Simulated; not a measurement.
## SrAlGeH (P3m1), axial (c/a) deformation path

The calculation used an electronic-structure code, DFT PBE, scalar-relativistic, plane waves, PAW. The runs took a 420 eV cutoff, a Γ-centred 9×9×6 mesh and Gaussian smearing (0.05 eV). No spin polarisation. Energies are free energies at this smearing, counted from the undisturbed cell; pressure is positive in compression.

The undisturbed cell (as given, not relaxed at this level; it stands at 0.2 GPa, and it needn't be the usual structure):

```
Sr Al Ge H
1.0
     4.26579    0.00000    0.00000
    -2.13290    3.69428    0.00000
     0.00000    0.00000    4.96727
Sr Al Ge H
1 1 1 1
Cartesian
  0.0000 2.4629 0.0229
  0.0000 0.0000 2.2753
  2.1329 1.2314 2.7881
  0.0000 0.0000 0.5228
```

At fixed volume and fractional coordinates, lengths along (0.000, 0.000, 1.000) are scaled against those across it; ρ is that ratio over its starting value.

```tsv
ρ	ΔE (meV/atom)	pressure (GPa)	gap on the mesh (eV)
0.800	175.1	-0.5	0.06
0.850	93.0	-0.9	0.38
0.920	24.4	-0.7	0.55
0.960	5.8	-0.3	0.59
1.000	0.0	0.2	0.69
1.050	?	?	0.76
1.100	?	?	0.67
1.200	117.9	4.4	0.29
1.300	245.2	7.2	0.00
```

Where the gap reads zero the k-mesh, chosen for the insulator, is on the coarse side.

Q: Give the withheld values.

A: ΔE (meV/atom) at ρ = 1.050: 8.4; pressure (GPa) at ρ = 1.050: 1.0; ΔE (meV/atom) at ρ = 1.100: 32.1; pressure (GPa) at ρ = 1.100: 1.9.

Timing: 9 of the runs behind this (PBE single point; inputs of 4 atoms) took 9.3 to 12 s of wall time each (median 10 s), on one thread (processor not recorded). The program was a development build.
